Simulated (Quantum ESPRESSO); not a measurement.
TaRu:

```
CELL_PARAMETERS angstrom
3.05300 0.00000 0.00000
0.00000 3.05300 0.00000
0.00000 0.00000 3.38900
ATOMIC_POSITIONS crystal
Ta 0.50000 0.50000 0.50000
Ru 0.00000 0.00000 0.00000
```

Base run:

```yaml
Program: Quantum ESPRESSO 7.5
Functional: PBEsol
Potentials_or_basis: GBRV 1.5 PBEsol
Cutoff: 762 eV
Density_cutoff: 6095 eV
k_mesh: 9 × 9 × 8
Occupations: fermi-dirac, width 0.05 eV
Spin: no spin polarisation
```

Its results: band gap on the k mesh none (metal or under the smearing width); pressure -5.3 GPa.

Task: The run is repeated on the same cell with these changes: potentials or basis from GBRV 1.5 PBEsol to PseudoDojo 0.4.1 SR PBEsol standard; cutoff from 762 eV to 1143 eV; density cutoff from 6095 eV to 4572 eV. What comes out?

Result: Band gap on the k mesh none (metal or under the smearing width); pressure -4.8 GPa.

Caveats: spin-orbit coupling is left out, which moves the levels of the heavy elements.

Run times: of two timed runs behind this (PBEsol band structure; inputs of 2 atoms), the shorter took 41 s of wall time and the longer 55 s, on 2 MPI ranks of Intel Xeon Platinum 8259CL (Skylake/Cascade Lake). The hosts were shared, so the times are rough.
